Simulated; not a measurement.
AlP: a sublattice moved along a line

Method: DFT PBEsol, scalar-relativistic, plane waves, PAW. The runs took a 420 eV cutoff, a Γ-centred 8×8×8 mesh and Gaussian smearing (0.05 eV). No spin polarisation. Energies are free energies at this smearing, counted from the undisturbed cell; pressure is positive in compression.

Reference structure (as given, not relaxed at this level; it stands at 1.0 GPa):

```
Al P
1.0
     0.00000    2.72550    2.72550
     2.72550    0.00000    2.72550
     2.72550    2.72550    0.00000
Al P
1 1
Cartesian
  0.0000 0.0000 0.0000
  4.0882 4.0882 4.0882
```

Every P atom is moved by x along the Cartesian unit vector (0.000, -0.707, -0.707); the cell and all other atoms stay fixed.

```tsv
x (Å)	ΔE (meV/cell)	force along x on the moved atoms (eV/Å)	pressure (GPa)	gap on the mesh (eV)
-0.2000	207.2	2.09	2.4	0.85
-0.1000	51.4	1.03	1.3	1.14
0.0000	0.0	0.00	1.0	1.43
0.0250	3.2	-0.26	1.0	1.36
0.0500	12.8	-0.51	1.0	1.29
0.0750	28.9	-0.77	1.2	1.22
0.1250	80.4	-1.29	1.5	1.07
0.1500	116.0	-1.56	1.8	1.00
0.1750	158.2	-1.82	2.1	0.92
```

By symmetry 0.2000 repeats -0.2000, -0.1500 repeats 0.1500, 0.1000 repeats -0.1000, -0.0500 repeats 0.0500 in energy, with the opposite slope along the path.

Time and hardware: 9 of the runs behind this (PBEsol single point; inputs of 2 atoms) needed 0.75 to 4.4 s of wall time each (median 2.8 s), on one thread (processor not recorded). Launch command: `dft run input.yaml --threads 1 --pin off --max-ram 1228MiB --backend cpu --events-out ev --progress --plain --runs-dir out`. The program was a development build.
